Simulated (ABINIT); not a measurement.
The system is ZrB.

```
Zr B
1.0
     0.00000    2.32500    2.32500
     2.32500    0.00000    2.32500
     2.32500    2.32500    0.00000
Zr B
1 1
Direct
  0.00000 0.00000 0.00000
  0.50000 0.50000 0.50000
```

- Program: ABINIT 10.8.3 (patched build)
- Task: single point
- Functional: PBE
- Potentials or basis: JTH PAW PBE v2.0
- Cutoff: 463 eV
- k mesh: 10 × 10 × 10
- Occupations: fermi-dirac, width 0.05 eV
- Spin: no spin polarisation

On this cell: pressure 34.5 GPa; largest force zero by symmetry; band gap on the k mesh none (metal or under the smearing width).

The same run follows on a disturbed copy (atoms moved at random, drawn with an rms of 0.05 Å):

```xyz
2
Lattice="0.0000 2.3250 2.3250 2.3250 0.0000 2.3250 2.3250 2.3250 0.0000" Properties=species:S:1:pos:R:3 pbc="T T T"
Zr    0.0327    0.0060    0.0193
B     2.3402    2.3660    2.3105
```

Q: What does the disturbed cell give?

A: The energy (extrapolated to zero smearing) moves by +6.3 meV/atom; pressure 34.6 GPa; largest force 0.502 eV/Å; band gap on the k mesh none (metal or under the smearing width).

Forces in eV/Å, atoms in the order of the input:
```
Zr  -0.169  0.340 -0.328
B    0.169 -0.340  0.328
```

Stress tensor (GPa, compression positive):
```
34.45  0.07 -0.07
 0.07 34.70  0.14
-0.07  0.14 34.68
```

Caveats: the pressure on the cell as given is tens of GPa (some runs).

Run times: of two timed runs behind this (PBE single point; inputs of 2 atoms), the shorter took 8.5 s of wall time and the longer 74 s, on one thread of Arm Neoverse V2. Launch command: `abinit run.abi > log 2>&1`. The hosts were shared with other jobs.
